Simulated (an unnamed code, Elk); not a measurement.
**Core-level binding energy of Br in AgBr**

```
CELL_PARAMETERS angstrom
0.00000 2.87015 2.87015
2.87015 0.00000 2.87015
2.87015 2.87015 0.00000
ATOMIC_POSITIONS crystal
Ag 0.00000 0.00000 0.00000
Br 0.50000 0.50000 0.50000
```

The cell is entry 1509151 of the Crystallography Open Database, unrelaxed; the entry departs somewhat from later or room-temperature determinations.

Level of theory: DFT with PBE, scalar-relativistic, in Elk 11.2.3 (with local patches); a Γ-centred 6×6×6 k mesh, Fermi–Dirac smearing of 0.027 eV, R·Kmax = 7, lmax = 8, sphere radii Ag 2.67, Br 2.47 bohr, no spin polarisation. all-electron APW+lo with Dirac cores.

Elk's basis wasn't converged run by run; on seven test crystals its gaps without spin–orbit coupling lay within 0.04 eV of a second all-electron code.

Part or all of an electron is taken from a core state of atom 2 (Br) and put into the lowest empty bands, so the cell stays neutral. The hole repeats at 4.1 Å and is shared by both spins, which makes its energy higher than that of a spin-polarised hole, most of all for deep s shells.

```csv
hole,ground-state level below the valence top (eV),ΔE per electron (eV),level below the new Fermi level (eV),valence charge drawn into the sphere (e)
0.50 in 3p3/2,165.25,171.01,?,0.429
0.75 in 3p3/2,165.25,172.96,178.83,0.639
1.00 in 3p3/2,165.25,174.86,182.73,0.843
1.00 in 3p1/2,172.08,181.85,189.90,0.845
```

(1) What belongs in the row "0.50 in 3p3/2", column "level below the new Fermi level (eV)"?

(2) What spin–orbit splitting do the two whole holes give?

(3) What does the unnamed code give on PAW files with a hole dataset, in the same cell and mesh (cutoff 420 eV, files made under PBE, valence without spin)?

## Answers

(1) 175.12.

(2) 7.00 eV, against 6.83 eV between the ground-state levels.

(3) 3d 69.64 eV, 2p 1558.97 eV, 3p 176.68 eV. For p, d and f shells these are weighted means of the spin–orbit lines, which lie above the line of higher j. The two programs treat the hole's spin and the core's relativity in different ways, so their absolute values needn't agree.

Wall time of the runs with 2 atoms in the input: unnamed code (2 runs), 2.4 to 3.6 s each. They ran on one thread of Arm Neoverse V1. Each time covers all that its run computed. The hosts were shared, and the unnamed code was a development build.
